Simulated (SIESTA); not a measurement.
GaAgS2 under changes of volume

One of the cells (21.919 Å³/atom); the others are scaled copies at fixed shape and fractional positions:

```
CELL_PARAMETERS angstrom
4.09338 -4.09404 0.00000
4.09338 4.09404 0.00000
-4.08611 0.00000 5.23165
ATOMIC_POSITIONS crystal
Ag 0.11817 0.87225 0.50604
Ag 0.87225 0.11817 0.00604
Ga 0.61873 0.36928 0.50627
Ga 0.36928 0.61873 0.00627
S 0.70398 0.99457 0.25486
S 0.49608 0.28294 0.75784
S 0.99457 0.70398 0.75486
S 0.28294 0.49608 0.25784
```

The cell comes from a database or a generator and needn't be the stable form of this composition.

* Program: SIESTA 5.4.2
* Functional: PBE
* Potentials or basis: PseudoDojo 0.4 standard (PBE files)
* Basis: DZP (energy shift 0.002 Ry; radii capped at 9.5 bohr)
* Grid cutoff: 800 Ry
* Energy shift: 0.002 Ry
* k mesh: 5 × 5 × 5
* Occupations: fermi-dirac, width 0.05 eV
* Spin: no spin polarisation

```csv
volume (Å³/atom),energy over the lowest point (meV/atom),pressure (GPa),gap on the mesh (eV),largest force (eV/Å)
20.199,62.19,9.1,1.50,0.570
20.629,40.62,7.0,1.40,0.496
21.059,24.20,5.2,1.31,0.424
21.919,4.74,2.2,1.13,0.291
22.348,?,?,?,?
22.778,0.00,-0.3,0.97,0.182
```

What does the run at 22.348 Å³/atom give?

Energy over the lowest point 0.71 meV/atom; pressure 0.9 GPa; gap on the mesh 1.05 eV; largest force 0.236 eV/Å.

Worked out: A Birch-Murnaghan fit of order 3 (a polynomial in V^(-2/3)) to the other rows has its minimum at 22.66 Å³/atom with B0 = V·E''(V) = 59 GPa and B' = 5.0 at fixed shape and positions, which overstates the stiffness. It gives 0.74 meV/atom at 22.348 Å³/atom, against the run's 0.71, and -dE/dV = 0.9 GPa, against 0.9. 

Energies are extrapolated to zero smearing.

Caveats: semicore shells carry a single zeta, which can move pressures by several GPa and volumes by a few percent; an odd mesh through Γ misses points on the zone boundary, where band edges often lie; the basis of atomic orbitals isn't converged, which shifts pressures, moduli and gaps. Spin-orbit coupling on Ag, Ga is left out.

Cost: 6 timed runs behind this (PBE single point; inputs of 8 atoms) took 2.3 to 2.7 min of wall time each (median 2.4 min), on one thread of Arm Neoverse V2. Launch command of the longest: `siesta < GaAgS2.fdf > GaAgS2.out 2>&1`. The hosts were shared with other jobs, which can slow a run.
